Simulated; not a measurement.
Working through a convergence test of the k-point mesh of GaP, space group P6_3mc

Computed with the DFT code, driven from Python.

The script reads `gap.cif`:
```cif
data_GaP
_cell_length_a 3.841719
_cell_length_b 3.841719
_cell_length_c 6.332933
_cell_angle_alpha 90.00000
_cell_angle_beta 90.00000
_cell_angle_gamma 120.00000
_symmetry_space_group_name_H-M 'P 1'
_symmetry_Int_Tables_number 1
loop_
_symmetry_equiv_pos_as_xyz
'x, y, z'
loop_
_atom_site_label
_atom_site_type_symbol
_atom_site_fract_x
_atom_site_fract_y
_atom_site_fract_z
Ga1 Ga    0.666667    0.333333    0.500054
Ga2 Ga    0.333333    0.666667    0.000054
P3 P    0.666667    0.333333    0.873946
P4 P    0.333333    0.666667    0.373946
```

At the Python prompt:
```pycon
>>> import warnings
>>> import dft as az
>>> from ase.io import read
>>> warnings.simplefilter("ignore", az.DeckWarning)
>>> atoms = read("gap.cif")
>>> xtal = az.Crystal.from_ase(atoms)
>>> xtal.resolved().sites[-1]
Site(symbol='P', position=(0.333333, 0.666667, 0.37394599999999995), moment=None, axis=None, held=None, saved=None)
>>> job = (
...     xtal.calculation()
...     .scf(tolerance=1e-09, max_iterations=80)
...     .pseudopotentials("nc")
...     .occupations(az.OccupationsMethod.FIXED)  # whole-number filling, right only where there is a gap
...     .functional("r2scan", dispersion="d3bj")
...     .stress()
... )
>>> rows = []
>>> for value in [(2, 2, 1), (3, 3, 2), (4, 4, 2), (5, 5, 3), (7, 7, 4), (8, 8, 5)]:
...     summary = job.kpoints(*value).run(threads=1).report
...     rows.append((value, summary["free_energy_ev"] / len(summary["lattice"]["sites"]), summary["n_iterations"], sum(summary["stress_gpa"][i][i] for i in range(3)) / 3, summary["n_kpoints"]))
...

>>> print("        mesh   F/atom (eV)    iterations       P (GPa)      k-points")
        mesh   F/atom (eV)    iterations       P (GPa)      k-points
>>> for row in rows:
...     print(f"{str(row[0]):>12s}  {row[1]:12.5f}  {row[2]:12d}  {row[3]:12.3f}  {row[4]:12d}")
...
   (2, 2, 1)   -1079.96851             9         1.026             2
   (3, 3, 2)   -1080.31693             9        -0.359             6
   (4, 4, 2)   -1080.40671            10        -0.970             8
   (5, 5, 3)   -1080.42571             9        -1.090            10
   (7, 7, 4)   -1080.43683             9        -1.171            24
   (8, 8, 5)   -1080.43756             9        -1.173            30
>>> # the last row is the reference
>>> for row in rows[:-1]:
...     shift = 1000 * (row[1] - rows[-1][1])
...     print(f"{row[0]}: {shift:+.2f} meV/atom" + ("  (within 2 meV)" if abs(shift) < 2 else ""))
...
(2, 2, 1): +469.04 meV/atom
(3, 3, 2): +120.63 meV/atom
(4, 4, 2): +30.84 meV/atom
(5, 5, 3): +11.85 meV/atom
(7, 7, 4): +0.73 meV/atom  (within 2 meV)
```

From 7×7×4 on it stays within 2 meV an atom of the value at 8×8×5; the first row (2×2×1) is off by 469.0 meV and the last but one by 0.73 meV. That rests on few rows after larger swings, so the series isn't shown to be converged. The pressure moves from 1.03 to -1.17 GPa. The last run costs about 5.5 times the first.

Caveats:
- The dispersion term runs with damping parameters of another functional.
- Such functionals run on norm-conserving files made under PBE, which can move pressures by some GPa.
- The program warned that this SCF threshold is loose for forces or stresses.
- Pressure is positive in compression.
- This cell is a computed structure, which may not be the phase found in nature.
- Shifts are counted from the finest mesh, which is itself no proven limit.
- The script silences the warnings on its input, which a real study should read.
- Hardware and time: 110 s on 1 thread of Arm Neoverse V2 (shared host), peak memory 1.1 GiB.

(Lines on the test bed's own set-up are left out of the output.)
